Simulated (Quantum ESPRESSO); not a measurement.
**InAs under changes of volume**

One of the cells (28.529 Å³/atom); the others are scaled copies at fixed shape and fractional positions:

```
CELL_PARAMETERS angstrom
4.31140 0.00000 0.00000
-2.15570 3.73378 0.00000
0.00000 0.00000 7.08879
ATOMIC_POSITIONS crystal
In 0.33333 0.66667 0.00059
In 0.66667 0.33333 0.50059
As 0.33333 0.66667 0.37491
As 0.66667 0.33333 0.87491
```

Measurements of this composition are mostly on another form, of space group No. 216.

- Program: Quantum ESPRESSO 7.5
- Functional: LDA
- Potentials or basis: PseudoDojo 0.4.1 SR LDA standard
- Cutoff: 1088 eV
- Density cutoff: 4354 eV
- k mesh: 6 × 6 × 3
- Occupations: fermi-dirac, width 0.05 eV
- Spin: no spin polarisation

```tsv
volume (Å³/atom)	energy over the lowest point (meV/atom)	pressure (GPa)	largest force (eV/Å)
26.817	?	?	?
27.387	0.00	-0.2	0.017
27.958	2.51	-1.4	0.011
28.529	8.94	-2.4	0.006
29.099	18.85	-3.3	0.002
29.670	31.84	-4.1	0.002
30.240	47.56	-4.9	0.006
```

**Question.** What does the run at 26.817 Å³/atom give?

**Answer.** Energy over the lowest point 1.92 meV/atom; pressure 1.1 GPa; largest force 0.022 eV/Å.

Worked out: A Birch-Murnaghan fit of order 3 (a polynomial in V^(-2/3)) to the other rows has its minimum at 27.34 Å³/atom, just outside them, with B0 = V·E''(V) = 60 GPa and B' = 4.7 at fixed shape and positions, which overstates the stiffness. It gives 1.91 meV/atom at 26.817 Å³/atom, against the run's 1.92, and -dE/dV = 1.2 GPa, against 1.1.

Energies are extrapolated to zero smearing.

Cost: 7 timed runs behind this (LDA single point; inputs of 4 atoms) took 43 to 50 s of wall time each (median 47 s), on one thread of Intel Xeon 6975P-C (Granite Rapids). Launch command: `OMP_NUM_THREADS=1 pw.x -in pw.in > pw.out`. The hosts were shared with other jobs, which can slow a run.
